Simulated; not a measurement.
The calculation used an electronic-structure code, DFT PBEsol, scalar-relativistic, plane waves, PAW.

Settings: cutoff 420 eV, Γ-centred mesh 8×12×8 on the computed 4-atom cell, Gaussian smearing of 0.10 eV; no spin polarisation.

```xyz
4
Lattice="4.3269 0.0000 0.0000 0.0000 2.9660 0.1032 0.0000 0.1799 5.0474" Properties=species:S:1:pos:R:3 pbc="T T T"
Ir    1.0817    1.6557    3.4384
Ir    3.2451    1.4082    1.8165
W     1.0817    0.0697    0.8445
W     3.2451    0.1923    4.0986
```

Problem. Is this geometry at equilibrium? Which atom feels the largest force?

Solution. It isn't. Atom 2 (Ir) feels (0.00, 1.05, -2.36) eV/Å, 2.579 eV/Å in size.

Problem. Give all forces and the stress.

Solution.
```
atom Fx Fy Fz
 Ir1  0.000   0.004   1.026
 Ir2  0.000   1.047  -2.357
  W3  0.000  -0.301  -0.004
  W4  0.000  -0.750   1.336
```
Stress (GPa, compression positive):
```
 -6.44   0.00   0.00
  0.00 -35.64  -8.27
  0.00  -8.27 -22.12
```

Spin–orbit coupling is left out, which can shift energies with elements as heavy as these.

Run time: the PBEsol single point behind this (4 atoms in its input) took 18 s of wall time on one thread (processor not recorded). Command: `dft run input.yaml --threads 1 --pin off --max-ram 1331MiB --backend cpu --events-out ev --progress --plain --runs-dir out`. The program was a development build.
